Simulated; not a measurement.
# TaSe2 (R3m): convergence with wavefunction cutoff

Aim: find how far wavefunction cutoff must go before the results for TaSe2 settle, at PBE. This setting moves, with any that are tied to it; all else stays.

All numbers are computed with an electronic-structure code; they aren't measurements. Logs are shortened: lines on timing, memory, paths and dates and some standing lists are left out, and cuts for length are marked.

## (1) Starting point

Symmetry: R3m, No. 160, trigonal system. Conventional cell: a = 3.472 Å, b = 3.472 Å, c = 20.218 Å, α = 90.00°, β = 90.00°, γ = 120.00°. Ta (site symmetry 3m) is surrounded by 6 Se at 2.60 to 2.61 Å. Around Se (site symmetry 3m) lie 3 Ta at 2.61 Å. Around Se (site symmetry 3m) lie 3 Ta at 2.60 Å.

Measurements of this composition are mostly on another form, of space group No. 194.

## (2) With wavefunction cutoff 400 eV

Contents of input.yaml:

```yaml
crystal:
  lattice:
    - [1.7359040624, 1.0022246777, 6.73926787]
    - [-1.7359040624, 1.0022246777, 6.73926787]
    - [0.0, -2.0044493554, 6.73926787]
  atoms:
    - { symbol: Ta, position: [0.99993793, 0.99993793, 0.99993793] }
    - { symbol: Se, position: [0.58417106, 0.58417106, 0.58417106] }
    - { symbol: Se, position: [0.74889101, 0.74889101, 0.74889101] }
hamiltonian:
  xc: pbe
  pseudopotentials: { kind: nc, accuracy: stringent }
kpoints:
  mp_grid: { grid: [8, 8, 8] }
scf:
  occupations: { method: fermi_dirac, width: 0.1 }
output:
  forces: true
  stress: true
  eigenvalues: true
basis:
  ecutwfc: "400 eV"
```

Potentials or basis: PseudoDojo stringent (PBE files).

On the command line:

```bash
$ dft run input.yaml --threads 2 --pin off --max-ram 5632MiB --backend cpu --events-out ev --progress --plain --runs-dir out
```

Wall time 24 s (2 threads of Intel Xeon at 2.50GHz (Skylake/Cascade Lake), shared host); peak memory 0.35 GiB.

What came out:

- Free energy: -24907.3862 eV
- Pressure: -43.0 GPa
- Largest force: 3.369 eV/Å
- Band gap on the k mesh: none (metal or under the smearing width)

## (3) With wavefunction cutoff 500 eV

Edit input.yaml of step 2 so:

```diff
@@ -21,2 +21,2 @@
 basis:
-  ecutwfc: "400 eV"
+  ecutwfc: "500 eV"
```

Potentials or basis: PseudoDojo stringent (PBE files).

On the command line:

```bash
$ dft run input.yaml --threads 2 --pin off --max-ram 5632MiB --backend cpu --events-out ev --progress --plain --runs-dir out
```

Wall time 32 s (2 threads of Intel Xeon at 2.50GHz (Skylake/Cascade Lake), shared host); peak memory 0.4 GiB.

What came out:

| Item | Value |
| --- | --- |
| Free energy | -25692.2306 eV |
| Pressure | 62.5 GPa |
| Largest force | 5.107 eV/Å |
| Band gap on the k mesh | none (metal or under the smearing width) |

## (4) With wavefunction cutoff 600 eV

Edit input.yaml of step 3 so:

```diff
@@ -21,2 +21,2 @@
 basis:
-  ecutwfc: "500 eV"
+  ecutwfc: "600 eV"
```

On the command line:

```bash
$ dft run input.yaml --threads 2 --pin off --max-ram 5632MiB --backend cpu --events-out ev --progress --plain --runs-dir out
```

Run time: 27 s. Hardware: 2 threads of Intel Xeon at 2.50GHz (Skylake/Cascade Lake), shared host; peak memory 0.45 GiB.

Results:

```yaml
Free_energy: -26254.8603 eV
Pressure: -26.4 GPa
Largest_force: 4.591 eV/Å
Band_gap_on_the_k_mesh: none (metal or under the smearing width)
```

## (5) With wavefunction cutoff 700 eV

Edit input.yaml of step 4 so:

```diff
@@ -21,2 +21,2 @@
 basis:
-  ecutwfc: "600 eV"
+  ecutwfc: "700 eV"
```

On the command line:

```bash
$ dft run input.yaml --threads 2 --pin off --max-ram 5632MiB --backend cpu --events-out ev --progress --plain --runs-dir out
```

It took 32 s on 2 threads of Intel Xeon at 2.50GHz (Skylake/Cascade Lake), shared host; peak memory 0.49 GiB.

What came out:

```
Free energy            : -26661.3302 eV
Pressure               : -13.8 GPa
Largest force          : 0.771 eV/Å
Band gap on the k mesh : none (metal or under the smearing width)
```

## (6) With wavefunction cutoff 850 eV

Edit input.yaml of step 5 so:

```diff
@@ -21,2 +21,2 @@
 basis:
-  ecutwfc: "700 eV"
+  ecutwfc: "850 eV"
```

Potentials or basis: PseudoDojo stringent (PBE files).

On the command line:

```bash
$ dft run input.yaml --threads 2 --pin off --max-ram 5632MiB --backend cpu --events-out ev --progress --plain --runs-dir out
```

Run time: 35 s. Hardware: 2 threads of Intel Xeon at 2.50GHz (Skylake/Cascade Lake), shared host; peak memory 0.59 GiB.

Results (log left out):

```
Free energy            : -27002.8581 eV
Pressure               : -4.4 GPa
Largest force          : 0.272 eV/Å
Band gap on the k mesh : none (metal or under the smearing width)
```

## (7) With wavefunction cutoff 1000 eV

Edit input.yaml of step 6 so:

```diff
@@ -21,2 +21,2 @@
 basis:
-  ecutwfc: "850 eV"
+  ecutwfc: "1000 eV"
```

On the command line:

```bash
$ dft run input.yaml --threads 2 --pin off --max-ram 5632MiB --backend cpu --events-out ev --progress --plain --runs-dir out
```

It took 41 s on 2 threads of Intel Xeon at 2.50GHz (Skylake/Cascade Lake), shared host; peak memory 0.68 GiB.

It converged, with:

```yaml
Free_energy: -27154.6456 eV
Pressure: -1.9 GPa
Largest_force: 0.135 eV/Å
Band_gap_on_the_k_mesh: none (metal or under the smearing width)
```

## (8) With wavefunction cutoff 1200 eV

Edit input.yaml of step 7 so:

```diff
@@ -21,2 +21,2 @@
 basis:
-  ecutwfc: "1000 eV"
+  ecutwfc: "1200 eV"
```

On the command line:

```bash
$ dft run input.yaml --threads 2 --pin off --max-ram 5632MiB --backend cpu --events-out ev --progress --plain --runs-dir out
```

It took 48 s on 2 threads of Intel Xeon at 2.50GHz (Skylake/Cascade Lake), shared host; peak memory 0.81 GiB.

Results (log left out):

```
Free energy            : -27221.5855 eV
Pressure               : 0.1 GPa
Largest force          : 0.098 eV/Å
Band gap on the k mesh : none (metal or under the smearing width)
```

## (9) With wavefunction cutoff 1400 eV

Edit input.yaml of step 8 so:

```diff
@@ -21,2 +21,2 @@
 basis:
-  ecutwfc: "1200 eV"
+  ecutwfc: "1400 eV"
```

Potentials or basis: PseudoDojo stringent (PBE files).

On the command line:

```bash
$ dft run input.yaml --threads 2 --pin off --max-ram 5632MiB --backend cpu --events-out ev --progress --plain --runs-dir out
```

It took 69 s on 2 threads of Intel Xeon at 2.50GHz (Skylake/Cascade Lake), shared host; peak memory 0.98 GiB.

It converged, with:

- Free energy: -27234.0988 eV
- Pressure: 0.7 GPa
- Largest force: 0.147 eV/Å
- Band gap on the k mesh: none (metal or under the smearing width)

## (10) With wavefunction cutoff 1700 eV

Edit input.yaml of step 9 so:

```diff
@@ -21,2 +21,2 @@
 basis:
-  ecutwfc: "1400 eV"
+  ecutwfc: "1700 eV"
```

Potentials or basis: PseudoDojo stringent (PBE files).

On the command line:

```bash
$ dft run input.yaml --threads 2 --pin off --max-ram 5632MiB --backend cpu --events-out ev --progress --plain --runs-dir out
```

Standard output:

```text
Warning: basis.ecutwfc = 1700 eV is below the records' recommended 1795.951492 eV, and the density's cutoff is lower with it unless basis.ecutrho_ratio is high enough to keep the records' density cutoff: compare with a run at a higher cutoff
Warning: RAYON_NUM_THREADS=2 ignored (pool sized by the plan → 2); use --threads N
basis.fft_grid_basis auto: the FFT boxes are laid along the combinations [[1, 0, -1], [0, 1, -1], [0, 0, 1]] of the cell's own vectors, 3.472, 3.472 and 7.031 Å long. The dense box has 48×48×96 points. Along the cell's own vectors, as sized, it would have 96×96×96, 4.00 times as many. Of the 6 symmetry operations that the crystal satisfies within crystal.symmetry.tolerance (time reversal apart; of a slab, those that keep its plane) the dense box along the cell's own vectors carries 6, and the one as laid loses 4 of those. basis.fft_grid_basis: typed keeps the cell's own vectors: state it where this run's energies or levels are differenced outside the engine with another run's, or held beside a run that keeps those vectors.
Engine: dft, x86_64-unknown-linux-gnu
Pseudopotentials: kind: nc
Pseudopotential: Ta, nc, valence charge 27, recommended cutoff 1795.951492 eV (normal), Ta.nc.paw (PseudoDojo's, or run here from an input of PseudoDojo's; its table is named by hamiltonian.pseudopotentials.accuracy)
Pseudopotential: Se, nc, valence charge 24, recommended cutoff 1414.992085 eV (normal), Se.nc.paw (PseudoDojo's, or run here from an input of PseudoDojo's; its table is named by hamiltonian.pseudopotentials.accuracy)
Functional definition: PBE
  parameter kappa = 0.804
  parameter beta = 0.06672455060314922
  exchange = pbe_x(kappa = kappa, mu = beta*pi^2/3)
  correlation = pbe_c(beta = beta)
[... 37 lines left out ...]
  E_ewald      = -12000.710620
  E_smearing   = -0.076705  (= −TS)
  E_closure    = 0.000000  (closes the sum)
  Σ components = -27235.427992   (vs F -27235.427992, Δ=0.00e0)
--- Forces (eV/Å), atoms counted from 1 ---
  atom   1  Ta     0.00000000     0.00000000    -0.00800859
  atom   2  Se    -0.00000000    -0.00000000    -0.14596859
  atom   3  Se     0.00000000     0.00000000     0.15405853
  max |Σ_I F_I| component: 8.13e-5 eV/Å
--- Stress (GPa, compression-positive) ---
        0.393557       0.000000       0.000000
        0.000000       0.393557      -0.000000
        0.000000      -0.000000       1.703861
  P = ⅓ Tr σ = 0.8303 GPa (8.303 kbar)
--- Band table (eV; the first three rows and the last of 65) ---
  k-point 0: bands = ["-195.2930", "-195.2892", "-134.7842", "-134.7842", "-134.7800", "-134.7800", "-134.7524", "-134.7489", "-55.9644", "-34.9717", "-34.9717", "-34.9672", "-34.9672", "-34.9446", "-34.9446", "-34.9406", "-34.9406", "-34.9336", "-34.9293", "-22.3935", "-22.3377", "-22.3377", "-7.6878", "-7.6683", "-7.6420", "-7.6308", "-7.6308", "-7.6283", "-7.6283", "-1.8618", "-0.4673", "6.4149", "10.2584", "10.2584", "11.2932", "11.2932", "11.7386", "12.6593", "15.3616", "15.3616", "15.5784", "15.5784", "16.2972", "19.6345", "20.4336"]
  k-point 1: bands = ["-195.2930", "-195.2892", "-134.7842", "-134.7842", "-134.7800", "-134.7800", "-134.7524", "-134.7489", "-55.9633", "-34.9716", "-34.9713", "-34.9671", "-34.9668", "-34.9447", "-34.9446", "-34.9407", "-34.9406", "-34.9335", "-34.9291", "-22.3876", "-22.3662", "-22.3442", "-7.6861", "-7.6700", "-7.6412", "-7.6311", "-7.6300", "-7.6293", "-7.6286", "-1.6713", "-0.3972", "6.6794", "9.5910", "10.4283", "10.5601", "10.9583", "11.8027", "12.6196", "14.9211", "15.3225", "15.4010", "15.7485", "17.3928", "20.6214", "20.8181"]
  k-point 2: bands = ["-195.2930", "-195.2892", "-134.7842", "-134.7842", "-134.7800", "-134.7800", "-134.7524", "-134.7489", "-55.9607", "-34.9716", "-34.9706", "-34.9671", "-34.9661", "-34.9449", "-34.9447", "-34.9410", "-34.9407", "-34.9331", "-34.9287", "-22.4343", "-22.3734", "-22.3600", "-7.6818", "-7.6742", "-7.6397", "-7.6316", "-7.6316", "-7.6290", "-7.6281", "-1.1679", "-0.2137", "7.3187", "8.3635", "9.4096", "10.3320", "10.8337", "11.3983", "12.1452", "14.6830", "15.1654", "15.8271", "16.4035", "18.5116", "20.2625", "20.8870"]
  k-point 64: bands = ["-195.2930", "-195.2892", "-134.7842", "-134.7842", "-134.7800", "-134.7800", "-134.7524", "-134.7489", "-55.9644", "-34.9717", "-34.9717", "-34.9672", "-34.9672", "-34.9446", "-34.9446", "-34.9406", "-34.9406", "-34.9336", "-34.9293", "-22.3935", "-22.3377", "-22.3377", "-7.6878", "-7.6683", "-7.6419", "-7.6308", "-7.6308", "-7.6283", "-7.6283", "-1.7201", "-0.7055", "7.1900", "9.8741", "10.2401", "10.2401", "11.3273", "11.3273", "13.4087", "15.4277", "15.4277", "15.4783", "15.4783", "16.9384", "19.7049", "21.9217"]
```

It took 85 s on 2 threads of Intel Xeon at 2.50GHz (Skylake/Cascade Lake), shared host; peak memory 1.2 GiB.

Results:

```
Free energy            : -27235.4280 eV
Pressure               : 0.8 GPa
Largest force          : 0.154 eV/Å
Band gap on the k mesh : none (metal or under the smearing width)
```

## (11) Summary

```tsv
wavefunction cutoff	energy less the tightest run, at zero smearing (meV/atom)	pressure (GPa)	largest force (eV/Å)	SCF cycles	CPU time (s)	peak memory (GiB)
400 eV	776041.48	-42.98	3.369	14	48	0.35
500 eV	514432.72	62.46	5.107	16	62	0.4
600 eV	326862.69	-26.41	4.591	10	53	0.45
700 eV	191366.89	-13.75	0.771	9	62	0.49
850 eV	77523.52	-4.41	0.272	8	67	0.59
1000 eV	26927.48	-1.86	0.135	8	80	0.68
1200 eV	4614.16	0.10	0.098	8	95	0.81
1400 eV	443.05	0.68	0.147	9	130	0.98
1700 eV	0.00	0.83	0.154	9	170	1.2
```

Not settled before the last step: the energy (to 1 meV/atom), the pressure (to 0.1 GPa), the largest force (to 0.005 eV/Å). The tightest run that finished is the yardstick and may itself not be fully converged.

Caveats: the cutoff lies under the one recommended for these potentials.
